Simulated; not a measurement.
Task: a convergence test of the k-point mesh of SnS, space group Aem2, with the program's Python interface. Give the script and its output. Level of theory (first run): PBEsol, PAW, the default cutoff (420 eV here), 1×2×2 k-points, fixed occupations. The script varies spacing (1/A): 1.0, 0.6, 0.4, 0.3.

`sns.cif`
```cif
data_SnS
_cell_length_a 11.015138
_cell_length_b 4.123478
_cell_length_c 4.123478
_cell_angle_alpha 89.04344
_cell_angle_beta 90.00000
_cell_angle_gamma 90.00000
_symmetry_space_group_name_H-M 'P 1'
_symmetry_Int_Tables_number 1
loop_
_symmetry_equiv_pos_as_xyz
'x, y, z'
loop_
_atom_site_label
_atom_site_type_symbol
_atom_site_fract_x
_atom_site_fract_y
_atom_site_fract_z
Sn1 Sn    0.133135    0.237316    0.737316
Sn2 Sn    0.866865    0.737316    0.237316
S3 S    0.097744    0.786684    0.286684
S4 S    0.902256    0.286684    0.786684
```

`kconv.py`:
```python
# -*- coding: utf-8 -*-
"""k-point test for SnS."""

import dft as az
from ase.io import read
from tabulate import tabulate


def main():
    atoms = read("sns.cif")
    cell = az.Crystal.from_ase(atoms)

    calculation = (
        cell.calculation()
        .functional("pbesol")
        .occupations("Fixed")
    )

    rows = []
    for value in [1.0, 0.6, 0.4, 0.3]:
        report = calculation.kpoints(spacing=value).run(threads=1).report
        rows.append((value, report["free_energy_ev"] / len(report["lattice"]["sites"]), report["n_iterations"], report["n_kpoints"]))

    print(tabulate(rows, headers=["spacing (1/A)", "F/atom (eV)", "iterations", "k-points"], floatfmt=".4f", tablefmt="simple"))

    # the last row is the reference
    for row in rows[:-1]:
        shift = 1000 * (row[1] - rows[-1][1])
        print(f"{row[0]}: {shift:+.2f} meV/atom" + ("  (within 5 meV)" if abs(shift) < 5 else ""))


if __name__ == "__main__":
    main()
```

```console
$ python kconv.py
DeckWarning: basis.ecutwfc = 420 eV, auto-derived from the records' recommended cutoffs: set by Sn (normal level)
  spacing (1/A)    F/atom (eV)    iterations    k-points
---------------  -------------  ------------  ----------
         1.0000     -3417.6311             8           3
         0.6000     -3417.7158             8           4
         0.4000     -3417.7301             8          14
         0.3000     -3417.7207             8          26
1.0: +89.62 meV/atom
0.6: +4.96 meV/atom  (within 5 meV)
0.4: -9.32 meV/atom
```
(Warnings from the package without file and line.)

Notes:
- The cell holds layers, chains or clusters in vacuum, no bulk phase.
- A row within the bound is followed by one outside it, so the series isn't shown to be converged.
- Points of the mesh across the vacuum add cost only.
- This cell is a computed structure, which may not be the phase found in nature.
- Shifts are counted from the finest mesh, which is itself no proven limit.
- Hardware and time: 15 s on 1 thread of Arm Neoverse V2, on a shared host, peak memory 0.49 GiB.
